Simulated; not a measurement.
Wanted: the native input for a run.

```yaml
Task: single point
Functional: PBE
Potentials_or_basis: built-in PAW
Cutoff: "420 eV (not typed: the program's choice for these potentials)"
k_mesh: 9 × 9 × 7
Occupations: fermi-dirac, width 0.05 eV
Spin: no spin polarisation
```

TiGa:

```xyz
2
Lattice="2.7960 0.0000 0.0000 0.0000 2.7960 0.0000 0.0000 0.0000 3.9529" Properties=species:S:1:pos:R:3 pbc="T T T"
Ga   -0.0161    0.0181   -0.0071
Ti    1.3989    1.4434    1.9938
```

The cell comes from a database or a generator and needn't be the stable form of this composition.

The cell isn't the ideal one: atoms moved at random, drawn with an rms of 0.05 Å.

The input as run:

input.yaml

```yaml
crystal:
  lattice:
    - [2.7959607906, 0.0, 0.0]
    - [0.0, 2.7959607906, 0.0]
    - [0.0, 0.0, 3.95288802]
  atoms:
    - { symbol: Ga, position: [-0.005756, 0.006478, -0.001808] }
    - { symbol: Ti, position: [0.500317, 0.516252, 0.504399] }
hamiltonian:
  xc: pbe
  pseudopotentials: { kind: paw }
kpoints:
  mp_grid: { grid: [9, 9, 7] }
scf:
  occupations: { method: fermi_dirac, width: 0.05 }
output:
  forces: true
  stress: true
  eigenvalues: true
```

Potentials or basis: built-in PAW.

Run with:

```sh
$ dft run input.yaml --threads 2 --pin off --max-ram 5120MiB --backend cpu --events-out ev --progress --plain --runs-dir out
```

It gave:

- Pressure: 2.4 GPa
- Largest force: 0.223 eV/Å
- Band gap on the k mesh: none (metal or under the smearing width)

It took 5.9 s on 2 threads of Arm Neoverse V1 (shared host), peak memory 0.45 GiB.
